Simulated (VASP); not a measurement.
Runs of VASP 6.6.1 on BaC2. Symmetry: I4/mmm, No. 139, tetragonal system. Conventional cell: a = 4.407 Å, b = 4.407 Å, c = 7.269 Å, α = 90.00°, β = 90.00°, γ = 90.00°. Ba (site symmetry 4/mmm) has 10 C at 3.00 to 3.18 Å as nearest neighbours. C (site symmetry 4mm) is surrounded by 1 C at 1.26 Å. The cell comes from a database or a generator and needn't be the stable form of this composition.

```csv
task,level,cell,k mesh,cutoff (eV),gap on the mesh (eV),pressure (GPa),relaxed volume (Å³/atom),largest force (eV/Å)
relaxation of cell and atoms,r2SCAN,relaxed,9 × 9 × 9,600,(a),0.0,23.33,-
relaxation of cell and atoms,revTPSS,relaxed,9 × 9 × 9,600,(b),0.0,23.22,0.01
relaxation of cell and atoms,r2SCAN+D4,relaxed,9 × 9 × 9,600,1.95,0.0,23.14,-
relaxation of the atoms,r2SCAN,"atoms relaxed from: atoms moved at random, drawn with an rms of 0.15 Å",7 × 7 × 7,520,2.02,-0.2,-,0.01
```

Alike in all rows: potentials or basis VASP PAW PBE potentials, release 64 (Ba_sv, C); no spin polarisation; smearing gaussian 0.05 eV.

**Question.** Fill in the values left out.

**Answer.** (a) 1.98; (b) 1.77.

Caveats: the PAW data sets were made with another functional, which shifts forces and pressure a little; spin-orbit coupling is left out, which moves the levels of the heavy elements; an odd mesh through Γ misses points on the zone boundary, where band edges often lie.

A k mesh can miss the band edges, and the runs leave out spin-orbit coupling on Ba.

Wall times with 3 atoms in the input: revTPSS cell relaxation, 20 min; r2SCAN cell relaxation, 21 min; r2SCAN+D4 cell relaxation, 35 min; r2SCAN relaxation, 1.9 h. They ran on one MPI rank of AMD EPYC 9R45 (Zen 5). Launch command: `mpirun -np 1 vasp_std > vasp.out`. This isn't a like-for-like benchmark. The hosts were shared with other jobs, which can slow a run.
